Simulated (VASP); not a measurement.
Crystal: YTl.

```
CELL_PARAMETERS angstrom
3.75100 0.00000 0.00000
0.00000 3.75100 0.00000
0.00000 0.00000 3.75100
ATOMIC_POSITIONS crystal
Y 0.50000 0.50000 0.50000
Tl 0.00000 0.00000 0.00000
```

Base run:

- Program: VASP 6.6.1
- Functional: PBEsol
- Potentials or basis: VASP PAW PBE potentials, release 64 (Y_sv, Tl_d)
- Cutoff: 520 eV
- k mesh: 11 × 11 × 11
- Occupations: fermi-dirac, width 0.05 eV
- Spin: no spin polarisation

Its results: band gap on the k mesh none (metal or under the smearing width); pressure -0.9 GPa.

Q: The run is repeated on the same cell with these changes: functional from PBEsol to PBE; further incar settings from ALGO = Fast; EDIFF = 1e-08; NBANDS = 19 to ALGO = Normal; EDIFF = 1e-06; NBANDS = 19. What comes out?

A: Band gap on the k mesh none (metal or under the smearing width); pressure 2.3 GPa.

Caveats: the PAW data sets were made with another functional, which shifts forces and pressure a little (some runs).

Cost: of two timed runs behind this (inputs of 2 atoms), the shorter took 31 s of wall time and the longer 64 s, on one MPI rank of AMD EPYC 7R13 (Zen 3). Of these: PBE single point, 31 s. Launch command: `mpirun -np 1 vasp_std > vasp.out`. The hosts were shared with other jobs, which can slow a run.
